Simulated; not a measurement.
ScOF: what symmetry allows forces and stress to be

```
Sc O F
1.0
     3.72057    0.14510    0.02325
     0.14510    3.72057   -0.02325
     0.03315   -0.03315    5.23080
Sc O F
2 2 2
Direct
  0.46753 0.94670 0.68425
  0.94670 0.46753 0.31575
  0.95089 0.95089 0.50000
  0.55036 0.55036 0.50000
  0.56330 0.56330 0.00000
  0.02122 0.02122 0.00000
```

These are results of DFT PBEsol, scalar-relativistic, plane waves, PAW, not measurements.

Settings: cutoff 420 eV, Γ-centred mesh 6×6×6 on the computed 6-atom cell, Gaussian smearing of 0.02 eV; no spin polarisation.

This distorted cell has space group C2, with 2 operations.

**Question.** Without a calculation: in which directions can each atom feel a force?

**Answer.** A force must be left unchanged by every operation that keeps its atom in place, so it lies in the space that those operations leave fixed. Atoms that the group maps onto each other feel forces of one size.
```json
{"atom": "Sc1", "site symmetry": "1", "operations at the site": "1", "equivalent to atom": "1", "allowed force (Cartesian)": "any direction"}
{"atom": "Sc2", "site symmetry": "1", "operations at the site": "1", "equivalent to atom": "1", "allowed force (Cartesian)": "any direction"}
{"atom": "O3", "site symmetry": "2", "operations at the site": "2", "equivalent to atom": "3", "allowed force (Cartesian)": "along (0.71, 0.71, 0.00)"}
{"atom": "O4", "site symmetry": "2", "operations at the site": "2", "equivalent to atom": "4", "allowed force (Cartesian)": "along (0.71, 0.71, 0.00)"}
{"atom": "F5", "site symmetry": "2", "operations at the site": "2", "equivalent to atom": "5", "allowed force (Cartesian)": "along (0.71, 0.71, 0.00)"}
{"atom": "F6", "site symmetry": "2", "operations at the site": "2", "equivalent to atom": "6", "allowed force (Cartesian)": "along (0.71, 0.71, 0.00)"}
```

That leaves 7 independent force components of 18, tied by 1 condition that the forces sum to zero, so 6 remain. A relaxation in this cell that keeps the symmetry moves the atoms in these directions alone.

**Question.** And the stress tensor?

**Answer.** It must be invariant under the point group, which leaves 4 independent components: xx = yy. Further linear relations between components hold in this frame.

**Question.** Do the computed values obey this?

**Answer.** Yes. Forces (eV/Å):
```
Sc1 -0.459  3.060  3.991
Sc2  3.060 -0.459 -3.991
O3   2.344  2.344  0.000
O4  -5.352 -5.352  0.000
F5  -0.174 -0.174  0.000
F6   0.581  0.581  0.000
```

Stress (GPa, compression positive, xx yy zz yz xz xy): 8.96 8.96 1.59 8.96 -8.96 -4.75. The program imposes the same operations on density, forces and stress, so this confirms the analysis and is no independent test of the calculation.

Cost: the PBEsol single point behind this (6 atoms in its input) took 14 s of wall time on one thread (processor not recorded). The program was a development build.
